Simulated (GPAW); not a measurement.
RbCl:

```
CELL_PARAMETERS angstrom
3.93597 0.00000 0.00000
0.00000 3.93597 0.00000
0.00000 0.00000 3.93597
ATOMIC_POSITIONS crystal
Rb 0.00000 0.00000 0.00000
Cl 0.50000 0.50000 0.50000
```

Measurements of this composition are mostly on another form, of space group No. 225.

| Quantity | Value |
| --- | --- |
| Program | GPAW 26.7.0 |
| Task | relaxation of cell and atoms |
| Functional | PBE |
| Potentials or basis | GPAW PAW data sets (gpaw-data 1.2.1) |
| Cutoff | 600 eV |
| Basis | pw |
| k mesh | 7 × 7 × 7 |
| Occupations | fermi-dirac, width 0.05 eV |
| Spin | no spin polarisation |

At the start: pressure 0.9 GPa; volume 30.49 Å³/atom.

Task: How do energy, volume and symmetry change on relaxing?

Result: Over 3 steps the energy falls by 4.6 meV/atom and the volume is 31.88 Å³/atom (+4.6 %); space group Pm-3m (No. 221, to 0.05 Å).

The path:
| step | energy change (eV) | largest force (eV/Å) | pressure (GPa) | volume (Å³) |
| --- | --- | --- | --- | --- |
| 1 | 0.0000 | 0.0000 | 0.90 | 60.98 |
| 2 | -0.0013 | 0.0000 | 0.82 | 61.20 |
| 3 | -0.0093 | 0.0000 | 0.05 | 63.76 |

Final structure:
```xyz
2
Lattice="3.9950 0.0000 0.0000 0.0000 3.9950 0.0000 0.0000 0.0000 3.9950" Properties=species:S:1:pos:R:3 pbc="T T T"
Rb    0.0000    0.0000    0.0000
Cl    1.9975    1.9975    1.9975
```

Caveat: the real-space grid changes only in steps as the cell moves.

Cost: the PBE cell relaxation behind this (2 atoms in its input) took 27 s (wall time) on one thread of Arm Neoverse V2. The host was shared, so the time is rough.
